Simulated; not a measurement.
## TaPbSe2, one cell by several methods

```
CELL_PARAMETERS angstrom
3.44000 0.00000 0.00000
-1.72000 2.97913 0.00000
0.00000 0.00000 9.35000
ATOMIC_POSITIONS crystal
Ta 0.00000 0.00000 0.50000
Pb 0.66667 0.33333 0.00000
Se 0.66667 0.33333 0.31000
Se 0.66667 0.33333 0.69000
```

Atom numbers follow the list: Ta1, Pb2, Se3, Se4.

The cell comes from COD entry 1537921, which wasn't checked; take it as a given geometry.

Spin polarisation is left out, and whether a magnetic state lies lower isn't shown here.

No spin–orbit coupling, which matters for the heavy atoms here.

All numbers are computed: DFT, PBE, PAW with the program's default frozen-core files, scalar-relativistic; DFT, PBE, all-electron PAW with datasets made for the crystal, scalar-relativistic; DFT, PBE, all-electron LAPW, scalar-relativistic.

For PAW: a Γ-centred 9×9×3 k mesh, Fermi–Dirac smearing of 0.01 eV, cutoff 420 eV, no spin polarisation. The crystal-made all-electron datasets (AE datasets) take a cutoff of 400 eV at this cell. LAPW targets a basis error of 1 meV/atom. The runs share mesh, smearing and spin set-up. Plane-wave (PAW) pressures include the program's estimate of the Pulay term.

Stress and pressure are positive in compression.

Levels count from the Fermi level.

| quantity | PAW | AE datasets | LAPW |
| --- | --- | --- | --- |
| pressure (GPa) | ? | -0.76 | -0.76 |
| stress xx (GPa) | ? | -0.37 | -0.36 |
| stress zz (GPa) | ? | -1.55 | -1.55 |
| force on Se3, z (eV/Å) | 1.701 | 1.692 | 1.692 |
| highest filled level at L (eV) | -1.061 | -1.061 | -1.061 |
| lowest empty level at L (eV) | 2.635 | 2.634 | 2.634 |
| highest filled level at Γ (eV) | -0.961 | -0.961 | -0.961 |
| lowest empty level at Γ (eV) | 0.212 | 0.212 | 0.212 |
| highest filled level at M (eV) | -0.585 | -0.585 | -0.585 |
| lowest empty level at M (eV) | 2.356 | 2.355 | 2.355 |

(1) What belongs in the row "stress xx (GPa)", column "PAW"?

(2) Fill in "PAW" for the row "stress zz (GPa)".

(3) What belongs in the row "pressure (GPa)", column "PAW"?

Results:

(1) -0.41.

(2) -1.61.

(3) -0.81.

Cost: 3 timed runs behind this (inputs of 4 atoms) took 51 s to 4.2 min of wall time each, on one thread (processor not recorded). Launch command: `dft run input.yaml --threads 1 --pin off --max-ram 3072MiB --backend cpu --events-out ev --progress --plain --runs-dir out`. The program was a development build.
